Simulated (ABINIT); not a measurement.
Crystal: BaSi2.

```xyz
3
Lattice="4.0620 0.0000 0.0000 -2.0310 3.5178 0.0000 0.0000 0.0000 5.4091" Properties=species:S:1:pos:R:3 pbc="T T T"
Ba    0.0000    0.0000    0.0000
Si    0.0000    2.3452    2.3571
Si    2.0310    1.1726    3.0520
```

The cell is a database's computed one.

```yaml
Program: ABINIT 10.8.3 (patched build)
Task: single point
Functional: PBE
Potentials_or_basis: JTH PAW PBE v2.0
Cutoff: 408 eV
k_mesh: 8 × 8 × 5
Occupations: fermi-dirac, width 0.05 eV
Spin: no spin polarisation
```

On this cell: pressure 0.0 GPa; largest force 0.050 eV/Å; band gap on the k mesh none (metal or under the smearing width).

The same run follows on a disturbed copy (atoms moved at random, drawn with an rms of 0.05 Å):

```
Ba Si
1.0
     4.06203    0.00000    0.00000
    -2.03101    3.51782    0.00000
     0.00000    0.00000    5.40911
Ba Si
1 2
Direct
  0.00878 0.01270 0.00592
  0.34138 0.66649 0.44006
  0.66067 0.32542 0.55807
```

Problem. What does the disturbed cell give?

Solution. The energy (extrapolated to zero smearing) moves by +8.4 meV/atom; pressure 0.1 GPa; largest force 0.509 eV/Å; band gap on the k mesh none (metal or under the smearing width).

Forces in eV/Å, atoms in the order of the input:
```
Ba   0.007 -0.145 -0.124
Si  -0.336 -0.143 -0.137
Si   0.329  0.287  0.261
```

Stress tensor (GPa, compression positive):
```
 0.12 -0.34  0.20
-0.34  0.65  0.23
 0.20  0.23 -0.62
```

Caveats: this set's barium file shifts pressures by 1.5 GPa and gaps by 0.1 eV against other sets.

Of two timed runs behind this (PBE single point; inputs of 3 atoms), the shorter took 21 s of wall time and the longer 81 s, on one thread of Arm Neoverse V2. Launch command: `abinit run.abi > log 2>&1`. The hosts were shared, so the times are rough.
